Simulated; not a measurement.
# Ideal shear of a crystal plane in BeI$_{2}$

Method: DFT PBE+D3(BJ), scalar-relativistic, plane waves, PAW. Cutoff 420 eV, Γ-centred 4×4×2 k-points, Gaussian smearing of 0.05 eV. No spin polarisation. Energies are free energies at this smearing, counted from the undisturbed cell; pressure is positive in compression.

Zero of the scan (relaxed at this level; it needn't be the usual structure):

```
Be I
1.0
     0.00000    0.00000   -5.96142
    -5.95787    0.00000    0.00000
     0.00000   11.23076    0.00000
Be I
4 8
Direct
  0.25000 0.50000 0.25000
  0.75000 0.00000 0.75000
  0.75000 0.50000 0.25000
  0.25000 0.00000 0.75000
  0.50000 0.27469 0.36929
  0.00000 0.77469 0.86929
  0.00000 0.22531 0.63071
  0.50000 0.72531 0.13071
  0.00000 0.27469 0.13071
  0.50000 0.77469 0.63071
  0.50000 0.22531 0.86929
  0.00000 0.72531 0.36929
```

The cut lies on the cell's a–b face, a (0 1 0) plane (indices in the standard cell, whose axes needn't be the Cartesian ones shown) of area 35.52 Å², between layers 2.94 Å apart. Vector c is tilted by f times 1·a + 0·b (length 5.961 Å) with the atoms' Cartesian places fixed: one unrelaxed fault a cell. The traction is dγ/du, the slope of γ against the slip u in Å. Some rows repeat others by symmetry and weren't run.

| f | γ (mJ/m²) | traction (GPa) |
| --- | --- | --- |
| 0.0000 | 0 | 0.0 |
| 0.1000 | 29 | 1.1 |
| 0.2000 | 153 | 3.2 |
| 0.3000 | 425 | 5.7 |
| 0.4000 | 778 | 5.3 |
| 0.5000 | 953 | 0.0 |
| 0.6000 | 778 | -5.3 |
| 0.7000 | 425 | -5.7 |
| 0.8000 | 153 | -3.2 |
| 0.9000 | 29 | -1.1 |

Question: Read off the first barrier and the stress needed to climb it, and compare with Frenkel's sinusoid.

Answer: The first sampled maximum lies at f = 0.500, a slip of 2.98 Å, with γ ≈ 953 mJ/m², which stands in for the unstable fault energy γ_us, and the steepest sampled slope before it is 5.7 GPa. A sinusoid γ = γ_us sin²(πu/λ) with its maximum there has λ = 5.96 Å and a largest slope πγ_us/λ = 5.0 GPa (1 mJ/m² per Å = 0.01 GPa).

Question: Is there a metastable fault on this line?

Answer: Apart from points where γ returns to about zero, no local minimum shows among the samples, so at this sampling the line offers no fault for a dislocation to split on; a fault can still lie off the line.

The cut is rigid; relaxing the faces lowers these energies and usually the stresses.

Cost: 6 runs of about 2.3 core-minutes in all, on Intel Xeon (Ice Lake) (shared hosts).